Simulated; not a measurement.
**Zn2SeS: the effect of functional**

The system is Zn2SeS.

```xyz
4
Lattice="1.9537 1.1280 6.3837 -1.9537 1.1280 6.3837 0.0000 -2.2560 6.3837" Properties=species:S:1:pos:R:3 pbc="T T T"
Se    0.0000    0.0000   11.9603
Zn    0.0000    0.0000    9.5061
Zn    0.0000    0.0000    0.0717
S     0.0000    0.0000    2.4006
```

The cell comes from a database or a generator and needn't be the stable form of this composition.

Alike in all runs:

```yaml
Program: an electronic-structure code
Task: projected density of states
Potentials_or_basis: built-in PAW
k_mesh: 5 × 5 × 5
Occupations: fermi-dirac, width 0.05 eV
Spin: no spin polarisation
```

One run gave: gap on the mesh 1.37 eV. Which functional did it use?
A. HSE06
B. PBE0
C. PBEsol
D. r2SCAN0
E. r2SCAN

C.

```csv
functional,cutoff,gap on the mesh (eV)
LDA,420 eV,1.24
PBEsol,420 eV,1.37
r2SCAN,500 eV,2.04
HSE06,420 eV,2.63
PBE0,420 eV,3.27
r2SCAN0,500 eV,3.62
```

Caveats: odd divisions of the mesh miss points on the zone boundary, where band edges often lie, so the gap on the mesh can be too wide; the density of states is complete only up to the lowest level of the last band computed.

A k mesh can miss the band edges.

Not every run made on this cell is shown here.

Timing: 6 timed runs behind this (inputs of 4 atoms) took 5 to 74 s of wall time each (median 29 s), on 2 threads of Intel Xeon 6975P-C (Granite Rapids). Launch command: `dft run input.yaml --threads 2 --pin off --max-ram 5632MiB --backend cpu --events-out ev --progress --plain --runs-dir out`. The hosts were shared with other jobs. The program was a development build.
